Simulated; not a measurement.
input.yaml

```yaml
crystal:
  lattice:
    - [4.6158078519, 0.0, 0.0]
    - [0.0, 4.6158078519, 0.0]
    - [0.0, 0.0, 6.9255679271]
  atoms:
    - { symbol: Sn, position: [0.5, 0.5, 0.5] }
    - { symbol: Te, position: [0.0, 0.0, 0.5] }
    - { symbol: Te, position: [0.5, 0.5, 0.0] }
    - { symbol: Pb, position: [0.0, 0.0, 0.0] }
basis:
  ecutwfc: 420
kpoints:
  mp_grid: { grid: [8, 8, 6] }
hamiltonian:
  xc: pbe
scf:
  occupations: { method: gaussian, width: 0.05 }
output:
  forces: true
  stress: true
  eigenvalues: true
  write_density: true
  write_potential: true
  elf: true
  volumetric_format: npy
```

Launched with
```bash
dft run input.yaml --threads 1 --pin off --max-ram 1331MiB --backend cpu --events-out ev --progress --plain --runs-dir out
```

Level of theory: DFT PBE, scalar-relativistic, plane waves, PAW.

From the run's log, abridged (final results; tables in files aren't shown):

```
SCF 1 converged in 6 iterations: F = -31891.749167 eV  dr2 = 4.49e-8
SCF converged after 6 iterations
Free energy (F): -31891.749167 eV
Harris-Foulkes:  -31891.749167 eV  (|F-HF|=9.17e-9)
Internal energy: -31891.749165 eV  (E = F + TS)
E sigma→0 (E₀):  -31891.749166 eV
Entropy (-TS):   -0.000002 eV (-0.001 meV/atom)
Fermi energy:    7.654417 eV
--- Per-component energies (eV) ---
  E_band       = -762.569200
  E_kinetic    = 828.797299
  E_local      = -4934.817081  (includes V_loc(G=0)·N_el)
  E_nonlocal   = -303.666133
  E_hartree    = 2761.453375
  E_xc         = -850.602108
  E_vxc        = -434.316794  (∫ρ·V_xc dr)
  E_paw        = -23861.380291  (= ΣΔE_a)
  E_vpaw       = -1441.486509  (= ΣTr[D̂ρ^β])
  E_aug_tail   = -0.000325  (compensation charges beyond the density's cutoff)
  E_ewald      = -5531.533902
  E_smearing   = -0.000002  (= −TS)
--- Forces (eV/Å), atoms counted from 1 ---
  atom   1  Sn     0.00000000     0.00000000     0.00000000
  atom   2  Te     0.00000000     0.00000000     0.00000000
  atom   3  Te     0.00000000     0.00000000     0.00000000
  atom   4  Pb     0.00000000     0.00000000     0.00000000
--- Stress (GPa, compression-positive) ---
       -0.896828       0.000000       0.000000
        0.000000      -0.896828       0.000000
        0.000000       0.000000      -4.672672
  P = ⅓ Tr σ = -2.1554 GPa (-21.554 kbar)
--- Band table (eV; the first three rows and the last of 60) ---
  k-point 0: bands = ["-28.9144", "-28.9123", "-28.8995", "-28.8995", "-28.8977", "-28.8525", "-28.8490", "-28.8489", "-28.8489", "-28.8444", "-14.2264", "-14.2147", "-14.2147", "-14.1930", "-14.1899", "-9.6298", "-9.5922", "-9.5922", "-9.5816", "-9.5784", "-4.1891", "-3.1250", "0.5004", "2.1619", "3.2828", "4.7635", "4.7635", "5.8013", "5.8013", "6.3272", "10.0751", "10.6709", "11.2120", "11.2120", "12.2109", "12.2109"]
  k-point 1: bands = ["-28.9144", "-28.9123", "-28.8995", "-28.8995", "-28.8977", "-28.8525", "-28.8490", "-28.8489", "-28.8489", "-28.8444", "-14.2264", "-14.2147", "-14.2147", "-14.1930", "-14.1899", "-9.6293", "-9.5922", "-9.5922", "-9.5816", "-9.5784", "-4.1349", "-3.2112", "0.4835", "2.0243", "3.6207", "4.8215", "4.8215", "5.7163", "5.7163", "6.5525", "9.3397", "10.7436", "11.2297", "11.2297", "11.9728", "12.1139"]
  k-point 2: bands = ["-28.9144", "-28.9124", "-28.8995", "-28.8995", "-28.8977", "-28.8525", "-28.8490", "-28.8489", "-28.8489", "-28.8444", "-14.2264", "-14.2147", "-14.2147", "-14.1930", "-14.1899", "-9.6285", "-9.5923", "-9.5923", "-9.5816", "-9.5784", "-3.9830", "-3.4260", "0.4753", "1.7781", "4.4818", "4.9863", "4.9863", "5.4987", "5.4987", "6.6290", "8.6470", "10.7155", "10.9561", "11.3190", "11.3190", "11.8477"]
  k-point 59: bands = ["-28.9146", "-28.9115", "-28.8996", "-28.8996", "-28.8974", "-28.8522", "-28.8493", "-28.8490", "-28.8490", "-28.8436", "-14.2218", "-14.2158", "-14.2158", "-14.1979", "-14.1854", "-9.6192", "-9.6078", "-9.5964", "-9.5964", "-9.5551", "-2.8315", "-2.7417", "-0.5888", "0.8731", "3.6711", "3.6711", "3.6722", "3.6722", "6.6074", "6.7087", "8.4048", "8.6382", "12.2229", "12.2229", "12.2901", "12.2901"]
```

The calculation finished and met its thresholds.

Spin–orbit coupling is left out, which can shift energies with elements as heavy as these.

Run time: the PBE single point behind this (4 atoms in its input) needed 37 s of wall time on one thread (processor not recorded). The program was a development build.
